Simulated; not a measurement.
**NiPt: the effect of functional**

Crystal: NiPt.

```xyz
2
Lattice="1.3714 0.7918 4.2853 -1.3714 0.7918 4.2853 0.0000 -1.5836 4.2853" Properties=species:S:1:pos:R:3 pbc="T T T"
Pt    0.0000    0.0000    6.4280
Ni    0.0000    0.0000    0.0000
```

The cell comes from a database or a generator and needn't be the stable form of this composition.

The cell isn't the ideal one: volume scaled by 1.04.

Alike in all runs:

```yaml
Program: an electronic-structure code
Task: single point
Potentials_or_basis: built-in PAW
k_mesh: 11 × 11 × 11
Occupations: fermi-dirac, width 0.05 eV
Spin: collinear spin, ferromagnetic start
Starting_moments: "[0.0, 1.0] μB"
```

| functional | cutoff | pressure (GPa) | moment (μB) |
| --- | --- | --- | --- |
| LDA | 420 eV (not typed: the program's choice for these potentials) | -20.4 | 1.02 |
| PBEsol | 420 eV (not typed: the program's choice for these potentials) | ? | ? |
| r2SCAN | 500 eV (not typed: the program's choice for these potentials) | -8.5 | 1.12 |

Task: What does the run with functional PBEsol give?

Result: Pressure -14.8 GPa; moment 1.05 μB.

Caveats: the PAW data sets come from PBE, with cores solved anew for the run's functional, which leaves a small shift of forces and pressure; the magnetic or orbital state may not be the lowest (some runs).

Wall time of the runs with 2 atoms in the input: PBEsol single point, 16 s; LDA single point, 17 s; r2SCAN single point, 39 s. They ran on one thread of Intel Xeon at 2.3 GHz. Launch command: `dft run input.yaml --threads 1 --pin off --max-ram 3584MiB --backend cpu --events-out ev --progress --plain --runs-dir out`. This isn't a like-for-like benchmark. The hosts were shared, and the program was a development build.
